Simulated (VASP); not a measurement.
Write the native input for VASP 6.6.1 that does the following.

* Task: single point
* Functional: PBE
* Potentials or basis: VASP PAW PBE potentials, release 64 (In_d, Se)
* Cutoff: 520 eV
* k mesh: 7 × 7 × 3
* Occupations: fermi-dirac, width 0.05 eV
* Spin: no spin polarisation
* Further INCAR settings: ALGO = Normal; EDIFF = 1e-07; NBANDS = 34

The structure of InSe2 lies in POSCAR:

```
InSe2
1.0
    3.8948930000      0.0000000000      0.0000000000
    0.0000000000      3.8948930000      0.0000000000
    0.0000000000      0.0000000000      9.6262310000
In Se
2 4
Direct
    0.4927170000      0.0100020000      0.2921220000
   -0.0059880000      0.5063300000      0.7050510000
    0.4920320000      0.5050310000     -0.0016600000
    0.0053960000     -0.0056940000     -0.0005980000
    0.5005630000      0.0108670000      0.6358710000
    0.0004750000      0.4995390000      0.3672330000
```

The cell comes from a database or a generator and needn't be the stable form of this composition.

The cell isn't the ideal one: atoms moved at random, drawn with an rms of 0.05 Å.

The input as run:

INCAR

```
ALGO = Normal
EDIFF = 1E-7
ENCUT = 520
GGA = PE
ISIF = 2
ISMEAR = -1
LASPH = True
LCHARG = False
LREAL = False
LWAVE = False
NBANDS = 34
NELM = 100
PREC = Accurate
SIGMA = 0.05
```

KPOINTS

```
k-points
0
Gamma
  7 7 3
```

Potentials or basis: VASP PAW PBE potentials, release 64 (In_d, Se).

Launch:

```console
$ cat potpaw_PBE.64/In_d/POTCAR potpaw_PBE.64/Se/POTCAR > POTCAR
$ mpirun -np 1 vasp_std > vasp.out
```

It gave:

```
Pressure               : 0.0 GPa
Largest force          : 0.219 eV/Å
Band gap on the k mesh : none (metal or under the smearing width)
```

It took 9 min on 1 thread of Intel(R) Xeon(R) Platinum 8488C (Sapphire Rapids) (shared host), peak memory 0.42 GiB.
